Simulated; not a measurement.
# Mg2Ge (Fm-3m): settings compared, part 2 of 2

## Step 3: Phonons, PBEsol

File input.yaml:

```yaml
crystal:
  lattice:
    - [0.0, 3.189, 3.189]
    - [3.189, 0.0, 3.189]
    - [3.189, 3.189, 0.0]
  atoms:
    - { symbol: Ge, position: [0.0, 0.0, 0.0] }
    - { symbol: Mg, position: [0.75, 0.75, 0.75] }
    - { symbol: Mg, position: [0.25, 0.25, 0.25] }
hamiltonian:
  xc: pbesol
  pseudopotentials: { kind: paw }
kpoints:
  mp_grid: { grid: [5, 5, 5] }
scf:
  occupations: { method: fermi_dirac, width: 0.05 }
phonons:
  method: dfpt
```

Potentials or basis: built-in PAW.

Command:

```sh
$ dft run input.yaml --threads 2 --pin off --max-ram 5632MiB --backend cpu --events-out ev --progress --plain --runs-dir out
```

Log:

```text
Warning: RAYON_NUM_THREADS=2 ignored (pool sized by the plan → 2); use --threads N
zone centre: on kpoints.mp_grid the ground state, and the responses unless they are solved on pairs of k-points, stand on 18 of the mesh's 125 k-points, reduced under 8 symmetry operations, with k and −k counted as one. Each operation leaves every solved displacement unchanged or reverses it
Engine: dft, aarch64-unknown-linux-gnu
Pseudopotentials: kind: paw
Pseudopotential: Ge, paw, valence charge 14, recommended cutoff 420 eV (normal), Ge.paw
Pseudopotential: Mg, paw, valence charge 10, recommended cutoff 420 eV (normal), Mg.paw
Functional definition: PBEsol
  exchange = pbesol_x
  correlation = pbesol_c
Crystal: 3 atoms, lattice volume = 64.862 Å³
Basis set: ecut = 420 eV, 1243 PW (Γ), exchange–correlation on 64×64×64 points (8 copies of the dense FFT grid, shifted against one another)
Bands: 21, of which v1, the nominal top of the filled ones, is band 17 counted from 1 (16 counted from 0)
Symmetry: 48 space group operations
k-points: 18 of 125 (irreducible under 8 space group operations, time reversal used)
Non-local potential: Ge, projectors of the file, l = 0: 2, l = 1: 2, l = 2: 3, l = 3: 1
Non-local potential: Mg, projectors of the file, l = 0: 3, l = 1: 2, l = 2: 1
PAW form: soft (Blöchl's): semilocal exchange-correlation on the pseudo side does not see the compensation charge
PAW frozen core: Ge, regenerated for the run's functional, and the local potential with it (the file was generated under x = pbe(κ = 0.804, μ = 0.2195149727645171), c = pbe(β = 0.06672455060314922))
PAW frozen core: Mg, regenerated for the run's functional, and the local potential with it (the file was generated under x = pbe(κ = 0.804, μ = 0.2195149727645171), c = pbe(β = 0.06672455060314922))
PAW one-centre angular grid: Ge, 590 points (default); XC on 64 Gauss nodes
PAW one-centre angular grid: Mg, 110 points (default); XC on 64 Gauss nodes
Initial density: superposition of atomic densities (neutral atoms: chi_scale 0, normalization atom), corrected by the library's trained network
Initial wavefunctions: pseudopotential atomic-orbital guess
Functional: x = pbesol(κ = 0.804, μ = 0.12345679012345678), c = pbesol(β = 0.046)
SCF iter   1: F=—  HF=-8078.395748 eV  |F-HF|=—  |Δ(HF+E_count)|=         —  Δρ=4.45e-3  dr2=2.79e-2  ethr=1.77e-3  ⟨swp⟩=6.2  Hψ=1656  notcnv=0
preconditioner: auto → none  [insulator: Δε(μ)=0.256 eV  Ē_g=7.379 eV  σ=0.050 eV  W_gap=0.85  n_scr=14 (ndim 8)  ℏωp=13.0 eV  f_vac=0.038  D(μ)=0.19/eV (n_scr^D=0)  ε∞_Penn≈4.1]
SCF iter   2: F=—  HF=-8078.387291 eV  |F-HF|=—  |Δ(HF+E_count)|=   8.46e-3  Δρ=1.51e-3  dr2=1.45e-3  ethr=8.22e-5  ⟨swp⟩=2.1  Hψ=692  notcnv=0
SCF iter   3: F=—  HF=-8078.387046 eV  |F-HF|=—  |Δ(HF+E_count)|=   2.45e-4  Δρ=7.80e-4  dr2=3.24e-4  ethr=4.27e-6  ⟨swp⟩=2.0  Hψ=540  notcnv=0
SCF iter   4: F=—  HF=-8078.387056 eV  |F-HF|=—  |Δ(HF+E_count)|=   1.05e-5  Δρ=1.48e-4  dr2=1.37e-5  ethr=9.52e-7  ⟨swp⟩=2.0  Hψ=540  notcnv=0
SCF iter   5: F=—  HF=-8078.387061 eV  |F-HF|=—  |Δ(HF+E_count)|=   4.51e-6  Δρ=2.40e-5  dr2=1.80e-7  ethr=4.02e-8  ⟨swp⟩=2.0  Hψ=528  notcnv=0
SCF iter   6: F=—  HF=-8078.387059 eV  |F-HF|=—  |Δ(HF+E_count)|=   2.05e-6  Δρ=4.18e-6  dr2=7.29e-9  ethr=5.28e-10  ⟨swp⟩=2.3  Hψ=596  notcnv=0
SCF iter   7: F=—  HF=-8078.387059 eV  |F-HF|=—  |Δ(HF+E_count)|=   6.07e-9  Δρ=4.07e-7  dr2=3.68e-11  ethr=2.14e-11  ⟨swp⟩=2.8  Hψ=672  notcnv=0
SCF iter   8: F=-8078.387059 eV  HF=-8078.387059 eV  |F-HF|=1.82e-12  |Δ(HF+E_count)|=  5.00e-11  Δρ=2.49e-8  dr2=3.34e-13  ethr=1.00e-12  ⟨swp⟩=5.6  Hψ=1635  notcnv=0
SCF 1 converged in 8 iterations: F = -8078.387059 eV  dr2 = 3.34e-13
DFPT response loops at Γ: preconditioner auto → Kerker (q_TF=auto, 2.450 Å⁻¹) (partly filled bands, converged f_vac=0.026); β = 1.00, the filter's whole step (`scf.mixing.beta` (0.50) is not read by the response loops under this deck's `scf.mixing.preconditioner`; to damp them name `kerker` or `kerker_dos`, under which they read `scf.mixing.beta`, and type it under 1.00, their step now; both keys bind the ground state too); Broyden in place of MSR1
SCF converged after 8 iterations
Free energy (F): -8078.387059 eV
Harris-Foulkes:  -8078.387059 eV  (|F-HF|=1.82e-12)
Internal energy: -8078.385995 eV  (E = F + TS)
E sigma→0 (E₀):  -8078.386527 eV
Entropy (-TS):   -0.001063 eV (-0.354 meV/atom)
Fermi energy:    7.010245 eV
--- Per-component energies (eV) ---
  E_band       = -850.236235
  E_kinetic    = 263.731526
  E_local      = -5737.853856  (includes V_loc(G=0)·N_el)
  E_nonlocal   = 612.347104
  E_hartree    = 2259.460681
  E_xc         = -132.691447
  E_vxc        = -139.645266  (∫ρ·V_xc dr)
  E_paw        = -2541.885430  (= ΣΔE_a)
  E_vpaw       = -367.737433  (= ΣTr[D̂ρ^β])
  E_aug_tail   = 0.000318  (compensation charges beyond the density's cutoff)
  E_ewald      = -2802.530551
  E_core_change = 1.035661  (= ΣΔE_core)
  E_smearing   = -0.001063  (= −TS)
  E_closure    = 0.000000  (closes the sum)
  Σ components = -8078.387059   (vs F -8078.387059, Δ=0.00e0)
--- Band table (eV; the first three rows and the last of 18) ---
  k-point 0: bands = ["-68.8875", "-68.8845", "-35.8349", "-35.8349", "-35.8349", "-35.8208", "-35.8208", "-35.8208", "-16.7847", "-16.7847", "-16.7847", "-16.7668", "-16.7668", "-2.9054", "6.8617", "6.8617", "6.8617", "7.8510", "9.6678", "9.6678", "9.6678"]
  k-point 1: bands = ["-68.8872", "-68.8848", "-35.8337", "-35.8336", "-35.8336", "-35.8223", "-35.8222", "-35.8222", "-16.7848", "-16.7844", "-16.7844", "-16.7668", "-16.7668", "-2.5794", "4.4796", "6.5296", "6.5296", "8.3770", "10.1307", "10.1307", "11.0103"]
  k-point 2: bands = ["-68.8864", "-68.8855", "-35.8304", "-35.8301", "-35.8301", "-35.8261", "-35.8257", "-35.8257", "-16.7848", "-16.7838", "-16.7838", "-16.7667", "-16.7667", "-1.8403", "2.3454", "6.1747", "6.1747", "7.9189", "9.6987", "9.6987", "11.7216"]
  k-point 17: bands = ["-68.8862", "-68.8857", "-35.8372", "-35.8362", "-35.8305", "-35.8255", "-35.8201", "-35.8190", "-16.7849", "-16.7839", "-16.7828", "-16.7671", "-16.7662", "-1.3302", "2.8554", "3.6632", "4.6524", "9.1919", "9.8335", "10.2026", "12.8518"]
--- Phonons (Γ-DFPT): 2 representative perturbations + reference, on 18 of 125 k-points (Σ response iterations 6) ---
  k mesh reduced under 8 symmetry operations, with k and −k counted as one. Each operation leaves every solved displacement unchanged or reverses it
  ASR residual: 1.724e-5 → 0.000e0 eV/Å²; symmetrization residual: 2.369e-6 eV/Å²
  ASR residual per site (eV/Å²): 1.72e-5 5.66e-6 5.66e-6
  Γ frequencies (cm⁻¹): 0.00 0.00 0.00 211.67 211.67 211.67 251.94 251.94 251.94
  non-analytic LO–TO correction: not included (Born effective charges unavailable; polar crystals: no LO–TO splitting at Γ)
```

second_order_force_constants.tsv:

```text
# format = dft-second-order-force-constants/2
# a1_ang = 0e0 3.189e0 3.189e0
# a2_ang = 3.189e0 0e0 3.189e0
[... 76 lines left out ...]
2	0	0	0	0	0	-2.3988538294692505e0	-1.1367266516205553e-30	-7.642090019328552e-31	-1.6571557210371947e-30	-2.398853829469251e0	2.2515405003183044e-30	-2.2186712959340957e-31	1.8242408433235898e-30	-2.3988538294692505e0
2	1	0	0	0	1	-1.637087408564677e0	-2.27345330324111e-31	6.327321843960198e-31	2.930837390925286e-31	-1.6370874085646774e0	-5.423418723394455e-31	9.039031205657421e-32	-1.15042215344731e-31	-1.6370874085646774e0
2	2	0	0	0	2	4.035941238033928e0	1.3640719819446663e-30	1.3147681753683536e-31	1.3640719819446661e-30	4.035941238033928e0	-1.7091986279788588e-30	1.3147681753683536e-31	-1.7091986279788588e-30	4.035941238033928e0
```

Wall time 4.6 s (2 threads of Arm Neoverse V1, shared host); peak memory 0.42 GiB.

What came out:

* Free energy: -8078.3871 eV
* Band gap on the k mesh: 0.34 eV, indirect (least direct gap 0.99 eV)
* Highest phonon frequency at Γ, LO-TO splitting left out: 252 cm⁻¹

Levels at points of the mesh, in eV from the valence-band top:
```
           k point  band 13  band 14  band 15  band 16  band 17  band 18  band 19  band 20  band 21
(0.00, 0.00, 0.00)   -23.63    -9.77     0.00     0.00     0.00     0.99     2.81     2.81     2.81
```

Phonon frequencies in cm⁻¹ (negative: imaginary):
```csv
q point,frequencies
"(0.000, 0.000, 0.000)",0 0 0 212 212 212 252 252 252
```

Caveat: odd divisions of the mesh miss points on the zone boundary, where band edges often lie, so the gap on the mesh can be too wide; the PAW data sets come from PBE, with cores solved anew for the run's functional, which leaves a small shift of forces and pressure.

## Step 4: Elastic constants, PBEsol

input.yaml: that of step 3 with these lines changed.

```diff
@@ -16,3 +16,7 @@
   occupations: { method: fermi_dirac, width: 0.05 }
-phonons:
-  method: dfpt
+output:
+  forces: true
+  stress: true
+elastic:
+  mode: clamped_ion
+  stencil: two_point
```

Command:

```sh
$ dft run input.yaml --threads 2 --pin off --max-ram 5632MiB --backend cpu --events-out ev --progress --plain --runs-dir out
```

Wall time 4.8 s (2 threads of Arm Neoverse V1, shared host); peak memory 0.35 GiB.

Results (log left out):

```yaml
Free_energy: -8078.3871 eV
Pressure: -0.4 GPa
Band_gap_on_the_k_mesh: 0.34 eV, indirect (least direct gap 0.99 eV)
Clamped-ion_elastic_constants_C11_C12_C44: 110, 22, 43 GPa
Voigt_bulk_modulus: 52 GPa
```

Levels at points of the mesh, in eV from the valence-band top:
| k point | band 14 | band 15 | band 16 | band 17 | band 18 | band 19 | band 20 | band 21 |
| --- | --- | --- | --- | --- | --- | --- | --- | --- |
| (0.00, 0.00, 0.00) | -9.77 | 0.00 | 0.00 | 0.00 | 0.99 | 2.81 | 2.81 | 2.81 |

Elastic tensor in Voigt notation (GPa, ions clamped, in the Cartesian axes of the cell as first typed):
```
110  22  22   0   0   0
 22 110  22   0   0   0
 22  22 110   0   0   0
  0   0   0  43   0   0
  0   0   0   0  43   0
  0   0   0   0   0  43
```

Caveat: odd divisions of the mesh miss points on the zone boundary, where band edges often lie, so the gap on the mesh can be too wide; the PAW data sets come from PBE, with cores solved anew for the run's functional, which leaves a small shift of forces and pressure. As with any semilocal functional, this PBEsol gap is likely too small.

## Step 5: The runs side by side

```tsv
task	level	atoms under strain	gap on the mesh (eV)	pressure (GPa)
elastic constants	PBE	relaxed	0.40	0.9
phonons	PBEsol	-	0.34	-
elastic constants	PBEsol	clamped	0.34	-0.4
```

Alike in all rows: potentials or basis built-in PAW; no spin polarisation; cell as given; k mesh 5 × 5 × 5; cutoff (eV) 420; smearing fermi-dirac 0.05 eV.

On the cell as given the gap runs from 0.34 eV (PBEsol) to 0.40 eV (PBE).

Caveats: odd divisions of the mesh miss points on the zone boundary, where band edges often lie, so the gap on the mesh can be too wide; the PAW data sets come from PBE, with cores solved anew for the run's functional, which leaves a small shift of forces and pressure (some runs).

Total energies depend on the potentials used, so only differences within one code and one set of settings carry meaning.
